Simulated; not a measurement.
**ZrW₂: reading a single point**

```
Zr W
1.0
     0.00000    3.80384    3.80384
     3.80384    0.00000    3.80384
     3.80384    3.80384    0.00000
Zr W
2 4
Direct
  0.00000 0.00000 0.00000
  0.25000 0.25000 0.25000
  0.62500 0.62500 0.62500
  0.12500 0.62500 0.62500
  0.62500 0.62500 0.12500
  0.62500 0.12500 0.62500
```

Single point with PBE, no spin polarisation. Cutoff 420 eV, PAW datasets, 8×8×8 Γ-centred k mesh, fermi-dirac filling (width 0.1 eV).

(1) Which element gives electrons and which takes them?

(2) What do density and ELF say about some of the short contacts?

(3) What happens at the Fermi level?

(4) What is the formation energy?

(5) Is the cell too large or too small?

Origin: a database entry at a rescaled volume.

Answers

(1) Bader charges in e: Zr +1.39, W -0.69. In the mean Zr gives up most and W takes most.

(2) W–W at 2.69 Å: least valence density 0.44 e/Å³ and ELF 0.32 there. Zr–W at 3.15 Å: least valence density 0.21 e/Å³ and ELF 0.26 there. Zr–Zr at 3.29 Å: least valence density 0.14 e/Å³ and ELF 0.15 there. Both are smooth PAW fields, read partly inside the augmentation spheres.

(3) It is a metal, with about 2.8 states/eV a cell as the mean within 0.25 eV of the Fermi level, mostly W d (57 %) and Zr d (29 %).

(4) -0.14 eV an atom against the elements' usual phases (free molecules for gases, crystals otherwise, with no correction for O₂ or N₂), so it is bound against them; other compounds may still compete. Relaxing would lower it.

(5) The pressure is 4.1 GPa (compression positive), so with the atoms held at these fractions the cell would first expand.

Timing: the run behind this (6 atoms in its input) took 51 s on one thread (processor not recorded). The program was a development build.
